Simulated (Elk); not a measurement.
Crystal: BaTe.

```
Ba Te
1.0
     0.00000    3.41000    3.41000
     3.41000    0.00000    3.41000
     3.41000    3.41000    0.00000
Ba Te
1 1
Direct
  0.00000 0.00000 0.00000
  0.50000 0.50000 0.50000
```

Base run:

| Quantity | Value |
| --- | --- |
| Program | Elk 11.2.3 (patched build) |
| Functional | TB-mBJ |
| Potentials or basis | APW+lo |
| rgkmax | 8 |
| k mesh | 7 × 7 × 7 |
| Occupations | fermi-dirac, width 0.05 eV |
| Spin | no spin polarisation |

Its results: band gap on the k mesh 2.11 eV, indirect (least direct gap 2.42 eV).

**Question.** The run is repeated on the same cell with these changes: functional from TB-mBJ to PBE. What comes out?

**Answer.** Band gap on the k mesh 1.48 eV, indirect (least direct gap 1.82 eV).

Caveats: spin-orbit coupling is left out, which moves the levels of the heavy elements; some core charge leaks from the spheres; this is a model potential without an energy functional, so only levels have meaning (some runs).

A k mesh can miss the band edges.

Wall times with 2 atoms in the input: PBE band structure, 22 s; TB-mBJ band structure, 2.4 min. They ran on 2 threads of Intel Xeon Platinum 8259CL (Skylake/Cascade Lake). Launch command: `OMP_NUM_THREADS=2 elk`. Each time covers all that its run computed. The hosts were shared with other jobs.
